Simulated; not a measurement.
# CrB2 (P6/mmm): a series of runs, part 2 of 2

The steps go on from the part before.

## Step 5: Single point, PBE, collinear spin, ferromagnetic start

Input file input.yaml:

```yaml
crystal:
  lattice:
    - [2.97, 0.0, 0.0]
    - [-1.485, 2.5720954492, 0.0]
    - [0.0, 0.0, 3.07]
  atoms:
    - { symbol: Cr, position: [0.0, 0.0, 0.0], spin: 4.5 }
    - { symbol: B, position: [0.6666666667, 0.3333333333, 0.5] }
    - { symbol: B, position: [0.3333333333, 0.6666666667, 0.5] }
hamiltonian:
  xc: pbe
  pseudopotentials: { kind: paw }
magnetization:
  spin_polarized: true
  initial_magnetization: 4.5
  spin_locking: { lock_magnetization: hard }
kpoints:
  mp_grid: { grid: [9, 9, 7] }
scf:
  occupations: { method: fermi_dirac, width: 0.05 }
  lower_state_search: "off"
output:
  forces: true
  stress: true
  eigenvalues: true
  write_density: true
  write_potential: true
  elf: true
  volumetric_format: npy
```

Potentials or basis: built-in PAW.

Run with:

```console
$ dft run input.yaml --threads 2 --pin off --max-ram 5632MiB --backend cpu --events-out ev --progress --plain --runs-dir out
```

Output:

```text
Warning: output.stress: scf.convergence.dr2_threshold = 1e-7 eV (the SCF's general default) is looser than the 3e-10 eV advised for a printed stress (1e-10 eV for each atom of the cell: 3). What an SCF threshold leaves in a stress goes as its square root, and in the free energy as the threshold itself, and one threshold admits the most on a small cell: of the crystals measured, under no hybrid functional and no lock of the moments, on runs that ended without the residual-converged pass, on stresses that held no estimate of that error, the worst erred by over 100 MPa in a component at 1e-7 eV an atom and by under 5 at 1e-10. Set scf.convergence.dr2_threshold to 3e-10 eV or tighter. The threshold is an SCF's pass mark: one that does not reach it within its budget of iterations ends unconverged, or closes short of it on a stop that the run arms, and scf.convergence.dr2_threshold's page says what that costs each kind of run
Warning: RAYON_NUM_THREADS=2 ignored (pool sized by the plan → 2); use --threads N
Engine: dft, aarch64-unknown-linux-gnu
Pseudopotentials: kind: paw
Pseudopotential: Cr, paw, valence charge 14, recommended cutoff 420 eV (normal), Cr.paw
Pseudopotential: B, paw, valence charge 3, recommended cutoff 420 eV (normal), B.paw
Functional definition: PBE
  parameter kappa = 0.804
  parameter beta = 0.06672455060314922
  exchange = pbe_x(kappa = kappa, mu = beta*pi^2/3)
  correlation = pbe_c(beta = beta)
Crystal: 3 atoms, lattice volume = 23.452 Å³
Basis set: ecut = 420 eV, 443 PW (Γ), exchange–correlation on 40×40×48 points (8 copies of the dense FFT grid, shifted against one another)
Bands: 17, of which v1, the nominal top of the filled ones, is band 10 counted from 1 (9 counted from 0)
Symmetry: 24 space group operations
Space group: P6/mmm (ITA 191), of the structure as read, at distance tolerance 2.9e-5 Å
Magnetic group: BNS 191.233 (UNI 1463), of the structure as read, at distance tolerance 2.9e-5 Å
k-points: 48 of 567
Non-local potential: Cr, projectors of the file, l = 0: 3, l = 1: 2, l = 2: 3, l = 3: 1
Non-local potential: B, projectors of the file, l = 0: 2, l = 1: 2, l = 2: 1
PAW form: soft (Blöchl's): semilocal exchange-correlation on the pseudo side does not see the compensation charge
PAW one-centre angular grid: Cr, 590 points (default); XC on 64 Gauss nodes
PAW one-centre angular grid: B, 110 points (default); XC on 64 Gauss nodes
Initial density: superposition of atomic densities (chi_scale 0.1, normalization cell)
Starting moments: Σ|m| = 4.5 μB on 1 of 3 sites
Initial wavefunctions: pseudopotential atomic-orbital guess
Functional: x = pbe(κ = 0.804, μ = 0.2195149727645171), c = pbe(β = 0.06672455060314922)
SCF iter   1: F=—  HF=-3689.750963 eV  |F-HF|=—  |Δ(HF+E_count)|=         —  Δρ=1.99e-1 (↑1.99e-1 ↓6.98e-2)  dr2=1.23e1  dr2_m=2.89e0  M=4.500 μB ∫|m|=4.500 μB  β_m=0.30  ethr=3.10e-3  ⟨swp⟩=4.1  Hψ=6743  notcnv=0
preconditioner: auto → none  [metal: Δε(μ)=0.044 eV  Ē_g=14.274 eV  σ=0.050 eV  W_gap=0.21  n_scr=8 (ndim 8)  ℏωp=26.6 eV  f_vac=0.000  D(μ)=1.07/eV (n_scr^D=8)  sad-step TF]
SCF iter   2: F=—  HF=-3687.984103 eV  |F-HF|=—  |Δ(HF+E_count)|=    1.77e0  Δρ=9.13e-2 (↑9.13e-2 ↓5.45e-2)  dr2=3.65e0  dr2_m=7.23e-1  M=4.500 μB ∫|m|=4.500 μB  β_m=0.44  ethr=3.10e-3  ⟨swp⟩=2.6  Hψ=3759  notcnv=0  defer=139
[... 9 lines left out ...]
SCF converged after 9 iterations
Stability checked in part: among states of this total moment the steps that led to this state did not find it unstable. No probe was made; neither looks for a lower state of another moment (fixed_total_moment; see scf.lower_state_search)
Magnetization: 4.5000 μB (12.2500 up, 7.7500 down)
Absolute magnetization: 4.5000 μB (∫|ρ↑−ρ↓|, with the PAW one-centre terms)
Spin contamination: 0.0098 ħ² per cell (⟨S²⟩ above its minimum at these occupations)
Per-site moments (μB) at R_I (Å): [(3.236968308111466, 0.9493349419585858), (0.15807758603703298, 0.7073262485354702), (0.15807758603703292, 0.7073262485354702)]
Free energy (F): -3687.137205 eV
Harris-Foulkes:  -3687.137205 eV  (|F-HF|=1.64e-9)
Internal energy: -3687.128561 eV  (E = F + TS)
E sigma→0 (E₀):  -3687.132883 eV
Entropy (-TS):   -0.008643 eV (-2.881 meV/atom)
Fermi energy:    16.095652 (↑ 18.414516, ↓ 13.776788) eV
--- Per-component energies (eV) ---
  E_band       = -121.511869
  E_kinetic    = 452.458314
  E_local      = -1486.892139  (includes V_loc(G=0)·N_el)
  E_nonlocal   = 111.254626
  E_hartree    = 656.654369
  E_xc         = -206.378358
  E_vxc        = -257.678960  (∫ρ·V_xc dr)
  E_paw        = -1358.872055  (= ΣΔE_a)
  E_vpaw       = -253.962808  (= ΣTr[D̂ρ^β])
  E_aug_tail   = 0.000413  (compensation charges beyond the density's cutoff)
  E_ewald      = -1855.353730
  E_smearing   = -0.008643  (= −TS)
  E_closure    = -0.000000  (closes the sum)
  Σ components = -3687.137205   (vs F -3687.137205, Δ=0.00e0)
--- Forces (eV/Å), atoms counted from 1 ---
  atom   1  Cr    -0.00000000    -0.00000000     0.00000000
  atom   2  B     -0.00000000    -0.00000000     0.00000000
  atom   3  B     -0.00000000     0.00000000    -0.00000000
  max |Σ_I F_I| component: 5.55e-17 eV/Å
--- Stress (GPa, compression-positive) ---
       48.662467      -0.000000      -0.000000
       -0.000000      48.662467       0.000000
       -0.000000       0.000000      61.551631
  P = ⅓ Tr σ = 52.9589 GPa (529.589 kbar)
--- Band table (eV; the first three rows and the last of 96) ---
  k-point 0 ↑: bands = ["-55.8155", "-27.2515", "-27.1786", "-27.1786", "1.4727", "12.4627", "12.4627", "12.6536", "13.3565", "16.0405", "16.0405", "18.5946", "18.5946", "21.6047", "21.6047", "23.2568", "24.2354"]
  k-point 1 ↑: bands = ["-55.8142", "-27.2707", "-27.1770", "-27.1770", "1.7570", "11.0556", "12.6889", "12.6889", "14.4188", "15.6297", "15.6297", "18.1854", "18.1854", "22.3835", "22.3835", "23.1116", "25.3907"]
  k-point 2 ↑: bands = ["-55.8111", "-27.3135", "-27.1734", "-27.1734", "2.5460", "8.9554", "13.3453", "13.3453", "14.9199", "14.9199", "15.3630", "17.1336", "17.1336", "22.8239", "24.0800", "24.0800", "26.5902"]
  k-point 47 ↓: bands = ["-52.1792", "-23.8299", "-23.7224", "-23.7224", "7.9976", "7.9976", "10.2737", "13.1686", "13.1686", "20.0947", "21.0673", "21.0673", "21.7305", "21.7305", "23.2878", "28.6715", "28.6715"]
```

rho_z.tsv:

```text
# z_ang	rho[e/angstrom^3]	rho_spin[e/angstrom^3]
# format = dft-planar-average/11
# lattice	2.970000000	0.000000000	0.000000000
# lattice	-1.485000000	2.572095449	0.000000000
# lattice	0.000000000	0.000000000	3.070000000
# sites	3
# site	24	0.000000000	0.000000000	0.000000000
# site	5	1.485000000	0.857365150	1.535000000
# site	5	0.000000000	1.714730299	1.535000000
0.000000	2.046365e0	5.508855e-1
0.127917	1.898425e0	5.065709e-1
0.255833	1.528554e0	4.012451e-1
0.383750	1.098788e0	2.881582e-1
0.511667	7.491428e-1	2.007168e-1
0.639583	5.372870e-1	1.421900e-1
[... 16 lines left out ...]
2.814167	1.528554e0	4.012451e-1
2.942083	1.898425e0	5.065709e-1
```

It took 1.8 s on 2 threads of Arm Neoverse V2, shared host; peak memory 0.29 GiB.

What came out:

| Property | Result |
| --- | --- |
| Free energy | -3687.1372 eV |
| Pressure | 53.0 GPa |
| Net moment | 4.50 μB per cell |
| Absolute moment | 4.50 μB per cell |
| Site moments | Cr +3.24; B +0.16 μB |

Stress tensor (GPa, compression positive):
```
48.66  0.00  0.00
 0.00 48.66  0.00
 0.00  0.00 61.55
```

Caveat: the pressure on the cell as given is tens of GPa; the total moment is fixed, so each spin has its own Fermi level; a cell with one magnetic atom can't hold antiferromagnetic order, which such compounds often take; the thresholds are loose for stress.

## Step 6: The runs side by side

| fixed moment (μB) | pressure (GPa) | moment (μB) |
| --- | --- | --- |
| 2.2 | 5.4 | 2.20 |
| 3.0 | 19.2 | 3.00 |
| 3.8 | 36.4 | 3.80 |
| 4.5 | 53.0 | 4.50 |

Alike in all rows: task single point; level PBE; potentials or basis built-in PAW; spin collinear, ferromagnetic start; cell as given; k mesh 9 × 9 × 7; cutoff (eV) 420; smearing fermi-dirac 0.05 eV.

Caveats: the total moment is fixed, so each spin has its own Fermi level; a cell with one magnetic atom can't hold antiferromagnetic order, which such compounds often take; the thresholds are loose for stress; the pressure on the cell as given is tens of GPa (some runs).

Absolute energies hang on the potentials; compare differences alone.
